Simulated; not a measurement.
## RbB6H6: field gradients at two levels of theory

Cell: a computed structure from the Materials Project (it need not be an observed phase), ions relaxed with PBE at fixed cell.

Space group Fm-3 (No. 202); a = 10.8797 Å.

```
site  Wyckoff  site symmetry       x       y       z
  Rb       8c            23.  0.2500  0.7500  0.2500
   B      48h            m..  0.4185  0.5000  0.8677
   H      48h            m..  0.6385  0.5000  0.7729
```

One atom of each set is listed; the run and its k-mesh use a cell of 26 atoms with edges of 7.69, 7.69, 7.69 Å.

First run. All values are calculated (DFT, PBE, plane waves and PAW, scalar-relativistic, 420 eV cutoff, Γ-centred 5×5×5 k-points, Fermi–Dirac smearing 0.05 eV), not measured.

```json
{"site": "B", "V_zz (10²¹ V/m²)": "-0.71", "η": "0.07"}
{"site": "H", "V_zz (10²¹ V/m²)": "1.92", "η": "0.05"}
```

Second run. The same atoms and settings, except that the functional is r2SCAN and the cutoff is 500 eV.

(1) Given the first result, estimate the second.

## Answers

(1) 

```csv
site,V_zz,η,change of V_zz
B,-0.70,0.06,+0.01
H,1.91,0.05,-0.01
```

No V_zz moves by more than 0.02. In per cent, |V_zz| changes by -2 on B, -1 on H (all sites that start above 0.5). Sites without a gradient aren't listed.

Cost: of two timed runs behind this (inputs of 26 atoms), the shorter took 29 s of wall time and the longer 35 s, on one thread of Arm Neoverse V2. Launch command: `dft run input.yaml --threads 1 --pin off --max-ram 2560MiB --backend cpu --events-out ev --progress --plain --runs-dir out`. The hosts were shared with other jobs. The program was a development build.
